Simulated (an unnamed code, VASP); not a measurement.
**Cr: VASP beside the unnamed code**

```
Cr
1.0
    -1.41258    1.41258    1.41258
     1.41258   -1.41258    1.41258
     1.41258    1.41258   -1.41258
Cr
1
Direct
  0.00000 0.00000 0.00000
```

Alike in both runs: task single point; functional LDA; k mesh 22 × 22 × 22; occupations gaussian, width 0.05 eV; no spin polarisation.

```csv
,VASP,unnamed code
version,VASP 6.6.1,unnamed code
potentials or method,"VASP PAW LDA potentials, release 64 (Cr_pv)","scalar-relativistic, plane waves, PAW"
plane-wave cutoff (eV),520,420
valence electrons in the cell,12,14
```

```tsv
	VASP	unnamed code	unnamed code less VASP
gap on the k mesh at the Fermi level (eV)	none	none	-
pressure (GPa)	-10.9	-10.9	+0.01
```

A gap of «none» marks a metal or a gap that the smearing closes. The two sets of potentials don't hold the same shells in valence.

Caveats: the run has no spin polarisation. Spin polarisation is off, so any magnetic state and its effect on volume and gap are missing.

How long it took:

|  | VASP | unnamed code |
| --- | --- | --- |
| wall time | not given | 2.1 s |
| run on | 1 core | 1 thread |
| processor | AMD EPYC 7R43 (Zen 3) | Arm Neoverse V2 |
| launch command | `mpirun -np 1 vasp_std > vasp.out` | `dft run input.yaml --threads 1 --pin off --max-ram 2560MiB --backend cpu --events-out ev --progress --plain --runs-dir out` |

Each run was timed once on a host shared with other jobs, which can slow it. A time includes anything else that the run computed. The unnamed code was a development build. These times show the scale of the cost.
